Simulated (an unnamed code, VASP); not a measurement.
# Cross-check of MoS2 between VASP and the unnamed code, part 2 of 2

One calculation is typed for both programs; each brings its own data sets. How far apart do they land? Of the first pair: The structure shown is the start of the unnamed-code relaxation below; VASP solves that cell, so the two are compared at the walk's first step.

VASP 6.6.1 and the unnamed code.

So far: The starting structure; the unnamed code: relaxation, PBE; VASP: single point, PBE, start cell, pair 1.

### 3. VASP: single point, PBE, start cell, pair 1 (continued)

Level of this step: PBE, no spin polarisation; plane waves and PAW (S, Mo_sv) (VASP).

Numbers of over 12 decimals in the logs are rounded to 6 here.

OUTCAR, selected parts (step 3):

```text
ion  position               nearest neighbor table
   1  0.333  0.667  0.746-   7 2.41   7 2.41   7 2.41
   2  0.333  0.667  0.646-   7 2.41   7 2.41   7 2.41
   3  0.667  0.333  0.550-   8 2.41   8 2.41   8 2.41
   4  0.667  0.333  0.450-   8 2.41   8 2.41   8 2.41
   5  0.333  0.667  0.354-   9 2.41   9 2.41   9 2.41
   6  0.333  0.667  0.254-   9 2.41   9 2.41   9 2.41
   7  0.667  0.333  0.696-   2 2.41   2 2.41   1 2.41   1 2.41   2 2.41   1 2.41
   8  0.333  0.667  0.500-   3 2.41   4 2.41   3 2.41   4 2.41   3 2.41   4 2.41
   9  0.667  0.333  0.304-   5 2.41   5 2.41   6 2.41   6 2.41   5 2.41   6 2.41

  LATTYP: Found a hexagonal cell.
 ALAT       =     3.1690000000
 C/A-ratio  =     9.9256219628

 Subroutine GETGRP returns: Found 12 space group operations
 (whereof 12 operations were pure point group operations)

The static configuration has the point symmetry D_3h.

 Found     19 irreducible k-points:

   k-points           NKPTS =     19   k-points in BZ     NKDIM =     19   number of bands    NBANDS=     48

   dimension x,y,z NGX =    24 NGY =   24 NGZ =  210
   dimension x,y,z NGXF=    48 NGYF=   48 NGZF=  420

   ENCUT  =  400.0 eV  29.40 Ry    5.42 a.u.   5.17  5.17 51.29*2*pi/ulx,y,z

   NELECT =      78.0000    total number of electrons

 k-points in reciprocal lattice and weights: Automatic mesh
   0.00000000  0.00000000  0.00000000       0.007
   0.08333333  0.00000000  0.00000000       0.042
   0.16666667  0.00000000  0.00000000       0.042
   0.25000000  0.00000000  0.00000000       0.042
   0.33333333  0.00000000  0.00000000       0.042
   0.41666667  0.00000000  0.00000000       0.042
   0.50000000  0.00000000  0.00000000       0.021
   0.08333333  0.08333333  0.00000000       0.042
   0.16666667  0.08333333  0.00000000       0.083
[...]
0.33333333  0.25000000  0.00000000       0.083
   0.33333333  0.33333333  0.00000000       0.014

 average (electrostatic) potential at core
       1 -89.7065       2 -89.7218       3 -89.7263       4 -89.7263       5 -89.7218
       6 -89.7065       7 -80.0094       8 -80.0110       9 -80.0094

 E-fermi :   2.6829

 k-point     1 :       0.0000    0.0000    0.0000
  band No.  band energies     occupation
    ...
     35       0.1123      2.00000
     36       0.5161      2.00000
     37       1.2843      2.00000
     38       1.8196      2.00000
     39       2.1327      2.00000
     40       4.3443      0.00000
     41       4.3443      0.00000
     42       4.3608      0.00000
     43       4.3608      0.00000
     44       4.3721      0.00000
    ...

 k-point     2 :       0.0833    0.0000    0.0000
  band No.  band energies     occupation
    ...
     35       0.3629      2.00000
     36       0.7757      2.00000
     37       1.2752      2.00000
     38       1.7300      2.00000
     39       1.9601      2.00000
     40       4.2309      0.00000
     41       4.2423      0.00000
     42       4.2555      0.00000
     43       4.3301      0.00000
     44       4.3638      0.00000
    ...

 k-point     3 :       0.1667    0.0000    0.0000
  band No.  band energies     occupation
    ...
     35       0.4432      2.00000
     36       0.7981      2.00000
     37       1.1517      2.00000
     38       1.3686      2.00000
     39       1.4466      2.00000
     40       3.7772      0.00000
     41       3.9131      0.00000
     42       4.0821      0.00000
     43       4.1288      0.00000
     44       4.1437      0.00000
    ...

  Total        1.3545518      1.3545523      1.2290057      0.0000000      0.0000000      0.0000000
  in kB        7.9332481      7.9332510      7.1979581      0.0000000      0.0000000      0.0000000
  external PRESSURE =       7.6881524 kB  Pullay stress =       0.0000000 kB

  energy-cutoff  :      400.00
  volume of cell :      273.56
      direct lattice vectors                 reciprocal lattice vectors
     3.169000000  0.000000000  0.000000000     0.315556958  0.182186862  0.000000000
    -1.584500000  2.744435000  0.000000000     0.000000000  0.364373724  0.000000000
     0.000000000  0.000000000 31.454296000     0.000000000  0.000000000  0.031792160

 POSITION                                       TOTAL-FORCE (eV/Angst)
 -----------------------------------------------------------------------------------
      0.00000      1.82962     23.45430         0.000000      0.000000      0.042112
      0.00000      1.82962     20.32400         0.000000      0.000000      0.072906
      1.58450      0.91481     17.29230        -0.000000      0.000000     -0.074256
      1.58450      0.91481     14.16200         0.000000      0.000000      0.074256
      0.00000      1.82962     11.13030         0.000000      0.000000     -0.072906
      0.00000      1.82962      8.00000         0.000000      0.000000     -0.042112
      1.58450      0.91481     21.88915        -0.000000     -0.000000      0.041679
      0.00000      1.82962     15.72715        -0.000000      0.000000     -0.000000
      1.58450      0.91481      9.56515        -0.000000     -0.000000     -0.041679
 -----------------------------------------------------------------------------------
    total drift:                               -0.000001     -0.002794      0.000000

  FREE ENERGIE OF THE ION-ELECTRON SYSTEM (eV)
  ---------------------------------------------------
  free  energy   TOTEN  =       -65.4548309533 eV

  energy  without entropy=      -65.4548309533  energy(sigma->0) =      -65.45483095

 total charge
# of ion       s       p       d       tot
------------------------------------------
    1        1.363   2.339   0.000   3.702
    2        1.365   2.338   0.000   3.703
    3        1.365   2.337   0.000   3.702
    4        1.365   2.337   0.000   3.702
    5        1.365   2.338   0.000   3.703
    6        1.363   2.339   0.000   3.702
    7        2.291   6.221   3.942  12.454
    8        2.291   6.220   3.944  12.455
    9        2.291   6.221   3.942  12.454
--------------------------------------------------
tot         15.059  32.689  11.828  59.576

[... 3 further parts left out ...]
```

This run has no spin polarisation, so a moment on Mo, if there is one, isn't seen.

### 4. Side by side

Known differences besides the potentials themselves: the cutoff is 420 eV in the unnamed code and 400 eV in VASP. Total energies have different zeros and are not compared.

Forces (eV/Å; atoms numbered as in POSCAR):

```
atom       unnamed x, y, z          VASP x, y, z
  S1   0.000, 0.000, 0.051   0.000, 0.000, 0.042
  S2   0.000, 0.000, 0.063   0.000, 0.000, 0.073
  S3  0.000, 0.000, -0.065  0.000, 0.000, -0.074
  S4   0.000, 0.000, 0.065   0.000, 0.000, 0.074
  S5  0.000, 0.000, -0.063  0.000, 0.000, -0.073
  S6  0.000, 0.000, -0.051  0.000, 0.000, -0.042
 Mo7   0.000, 0.000, 0.041   0.000, 0.000, 0.042
 Mo8   0.000, 0.000, 0.000   0.000, 0.000, 0.000
 Mo9  0.000, 0.000, -0.041  0.000, 0.000, -0.042
```

The forces differ by 4.4 meV/Å r.m.s., which is 13.4 % of the r.m.s. force of 0.033 eV/Å (both taken over all components). Where the cell holds vacuum, a pressure given here is an average over it and none of the material.

### 5. The unnamed code: relaxation, PBE

This run makes the geometry at which the two programs are then compared.

The structure compared here is the end of the unnamed-code relaxation.

This is the run of step 2 again, met here at its other cell.

### 6. VASP: single point, PBE, cell relaxed in part, pair 2

The same cell, functional, mesh and smearing now go to VASP, with its own data sets.

Input file INCAR:

```
SYSTEM = MoS2
PREC = Accurate
ENCUT = 500
EDIFF = 1E-06
NELM = 120
ISMEAR = -1
SIGMA = 0.02
LREAL = .FALSE.
ALGO = Normal
GGA = PE
NBANDS = 48
LASPH = .TRUE.
LORBIT = 11
LWAVE = .FALSE.
LCHARG = .FALSE.
ISIF = 2
GGA_COMPAT = .FALSE.
EFERMI = MIDGAP
KPAR = 2
```

Input file POSCAR:

```
MoS2
1.0
    3.1849990450      0.0000000000      0.0000000000
   -1.5924995225      2.7582900840      0.0000000000
    0.0000000000      0.0000000000     31.4542960000
S Mo
6 3
Direct
    0.3333333334      0.6666666666      0.7850077445
    0.3333333334      0.6666666666      0.6856524261
    0.6666666667      0.3333333333      0.5496786215
    0.6666666667      0.3333333333      0.4503213785
    0.3333333334      0.6666666666      0.3143475739
    0.3333333334      0.6666666666      0.2149922555
    0.6666666667      0.3333333333      0.7353314009
    0.3333333334      0.6666666666      0.5000000000
    0.6666666667      0.3333333333      0.2646685991
```

Input file KPOINTS:

```
Automatic mesh
0
Gamma
12 12 1
0 0 0
```

The projector-augmented-wave data sets are S and Mo_sv (PBE family, release 64).

The run is started by

```bash
mpirun -np 2 vasp_std
```

The program printed:

```text
[... set-up lines as in an earlier step ...]
 entering main loop
       N       E                     dE             d eps       ncg     rms          rms(c)
DAV:   1     0.662653599314E+03    0.66265E+03   -0.41707E+04  2240   0.139E+03
DAV:   2    -0.251284694035E+02   -0.68778E+03   -0.66880E+03  2288   0.348E+02
DAV:   3    -0.685166506542E+02   -0.43388E+02   -0.42620E+02  2264   0.780E+01
DAV:   4    -0.700934346830E+02   -0.15768E+01   -0.15661E+01  2432   0.140E+01
[...]
DAV:  23    -0.655674980716E+02   -0.18549E-05   -0.48514E-08  1080   0.636E-04    0.562E-04
DAV:  24    -0.655674997592E+02   -0.16876E-05   -0.74522E-08  1200   0.711E-04    0.474E-04
DAV:  25    -0.655674999738E+02   -0.21465E-06   -0.12707E-08  1080   0.412E-04
   1 F= -.65567500E+02 E0= -.65567500E+02  d E =-.247645E-17
```

Parts of OUTCAR (step 6):

```text
  Total       -0.1135878     -0.1135878     -0.1710915      0.0000000     -0.0000000      0.0000000
  in kB       -0.6585871     -0.6585871     -0.9919960      0.0000000     -0.0000000      0.0000000
  external PRESSURE =      -0.7697234 kB  Pullay stress =       0.0000000 kB

 POSITION                                       TOTAL-FORCE (eV/Angst)
 -----------------------------------------------------------------------------------
      0.00000      1.83886     24.69187         0.000000     -0.000000     -0.010705
      0.00000      1.83886     21.56671        -0.000000      0.000000      0.010921
      1.59250      0.91943     17.28975         0.000000     -0.000000     -0.010929
      1.59250      0.91943     14.16454         0.000000     -0.000000      0.010929
      0.00000      1.83886      9.88758        -0.000000      0.000000     -0.010921
      0.00000      1.83886      6.76243         0.000000      0.000000      0.010705
      1.59250      0.91943     23.12933        -0.000000     -0.000000      0.000100
      0.00000      1.83886     15.72715         0.000000     -0.000000     -0.000000
      1.59250      0.91943      8.32496        -0.000000      0.000000     -0.000100
 -----------------------------------------------------------------------------------
    total drift:                               -0.000002      0.000001      0.000000

  FREE ENERGIE OF THE ION-ELECTRON SYSTEM (eV)
  ---------------------------------------------------
  free  energy   TOTEN  =       -65.5674999738 eV

  energy  without entropy=      -65.5674999738  energy(sigma->0) =      -65.56749997

[... 1 part as in an earlier step ...]

[... 2 further parts left out ...]
[key lines of the parts left out:]
E-fermi :   2.4063
```

### 7. Differences

What differs besides the data sets and the points named for the pairs above, as far as they apply: the cutoff is 420 eV in the unnamed code and 500 eV in VASP; the unnamed code's pressure holds a Pulay correction, VASP's none. Total energies have different zeros and are not compared.

The two programs side by side:

```csv
quantity,unnamed code,VASP,difference
pressure (GPa),0.00,-0.08,+0.08
gap on the k mesh (eV),1.498,1.511,-0.013
```

The largest component of a force difference here is 12 meV/Å. A gap on the mesh is an upper bound, since the band edges may lie between its points. Where the cell holds vacuum, a pressure given here is an average over it and none of the material.

### 8. Summary of results

* r.m.s. force difference (single point, PBE, start cell, pair 1): 4.4 meV/Å
* difference in gap on the k mesh (single point, PBE, cell relaxed in part, pair 2): -0.013 eV

**Reading.** The r.m.s. force difference is 4.4 meV/Å (single point, PBE, start cell, pair 1), within the 12 meV/Å picked in this series as the mark of a large difference. Such differences can come from data sets, numerical settings and the points named under the comparisons, not from the functional's error against experiment.

[Lines on the potential files, build, host, timing and source positions are cut from VASP's logs without a mark.]

[Logs are printed without paths, hosts, clocks, repeated set-up lines and the standing remarks that a program may print on its own settings, such as how far it seeks lower states.]

[Hosts, paths, dates, database ids (printed as entryN), source tags and the programs' standing remarks are cut or masked in the printed files.]

[VASP runs that did not converge can be left out without a line of their own.]
